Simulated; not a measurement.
## Structures of Bi$_{2}$Pd: which is lowest?

Plane-wave DFT with scalar-relativistic PAW potentials, cutoff 420 eV, Γ-centred meshes chosen by cell and gap, Gaussian smearing with energies taken to zero width. Every cell was relaxed (cell and atoms) in a run of its own, within the symmetry of its start. Functional: PBEsol.

Relaxed structures (starts from databases or built by putting these elements on another compound's sites):
A. I4/mmm, 3 atoms in the computed cell, a = 3.360 Å, c = 12.800 Å; sites (symmetry × multiplicity) Bi 4mm × 4, Pd 4/mmm × 2; start: database
B. C2/m, 6 atoms in the computed cell, a = 12.678 Å, b = 4.252 Å, c = 5.672 Å, β = 103.0°; sites (symmetry × multiplicity) Bi m × 4 + m × 4, Pd m × 4; start: database

**Question.** Rank them by energy. Could pressure change the order?

**Answer.**
```csv
structure,group,E − E(lowest) (meV/atom),V (Å³/atom),gap on mesh (eV)
B,C2/m,0.0,24.82,0.00
A,I4/mmm,31,24.08,0.00
```

B is lowest, 31 meV/atom under A. The two lowest differ in volume by under 3 %, too little for a first-order estimate of what pressure does to that pair (other pairs aren't weighed here); with rigid cells even 3 % in favour of the higher one would need about 7 GPa. Other structures may lie lower than all of these, and vibrations aren't counted.

Spin-orbit coupling is left out, which matters for the bands of heavy elements. For Tl, Pb and Bi spin-orbit coupling shifts energies too.

Time and hardware: of two timed runs behind this (PBEsol cell relaxation; inputs of 3 to 6 atoms), the shorter took 4 min of wall time and the longer 5.4 min, on 1 to 2 threads of Arm Neoverse V1 or Intel Xeon Platinum 8488C (Sapphire Rapids). Launch command of the longer: `dft run input.yaml --threads 2 --pin off --max-ram 7168MiB --backend cpu --events-out ev --progress --plain --runs-dir out`. The hosts were shared, so the times are rough. The program was a development build.
